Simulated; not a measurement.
ScAg4 under changes of volume

One of the cells (17.583 Å³/atom); the others are scaled copies at fixed shape and fractional positions:

```
Ag Sc
1.0
    -3.28700    3.28700    2.03430
     3.28700   -3.28700    2.03430
     3.28700    3.28700   -2.03430
Ag Sc
4 1
Direct
  0.20000 0.40000 0.60000
  0.40000 0.80000 0.20000
  0.80000 0.60000 0.40000
  0.60000 0.20000 0.80000
  0.00000 0.00000 0.00000
```

| Item | Value |
| --- | --- |
| Program | unnamed code |
| Functional | PBE |
| Potentials or basis | built-in PAW |
| Cutoff | 420 eV (not typed: the program's choice for these potentials) |
| k mesh | 8 × 8 × 8 |
| Occupations | fermi-dirac, width 0.05 eV |
| Spin | no spin polarisation |

| volume (Å³/atom) | energy over the lowest point (meV/atom) | pressure (GPa) | largest force (eV/Å) |
| --- | --- | --- | --- |
| 16.528 | 56.81 | 11.8 | 0.021 |
| 16.880 | 34.31 | 8.8 | 0.019 |
| 17.232 | 18.05 | 6.1 | 0.016 |
| 17.583 | 7.32 | 3.8 | 0.013 |
| 17.935 | ? | ? | ? |
| 18.287 | 0.00 | -0.2 | 0.008 |
| 18.638 | 2.35 | -1.8 | 0.009 |

**Question.** What does the run at 17.935 Å³/atom give?

**Answer.** Energy over the lowest point 1.49 meV/atom; pressure 1.7 GPa; largest force 0.010 eV/Å.

Worked out: A Birch-Murnaghan fit of order 3 (a polynomial in V^(-2/3)) to the other rows has its minimum at 18.24 Å³/atom with B0 = V·E''(V) = 92 GPa and B' = 5.2 at fixed shape and positions, which overstates the stiffness. It gives 1.48 meV/atom at 17.935 Å³/atom, against the run's 1.49, and -dE/dV = 1.6 GPa, against 1.7.

Energies are extrapolated to zero smearing.

Cost: 7 timed runs behind this (PBE single point; inputs of 5 atoms) took 5.5 to 7.9 s of wall time each (median 6.2 s), on 2 threads of Arm Neoverse V2. Launch command: `dft run input.yaml --threads 2 --pin off --max-ram 5120MiB --backend cpu --events-out ev --progress --plain --runs-dir out`. The hosts were shared, so the times are rough. The program was a development build.
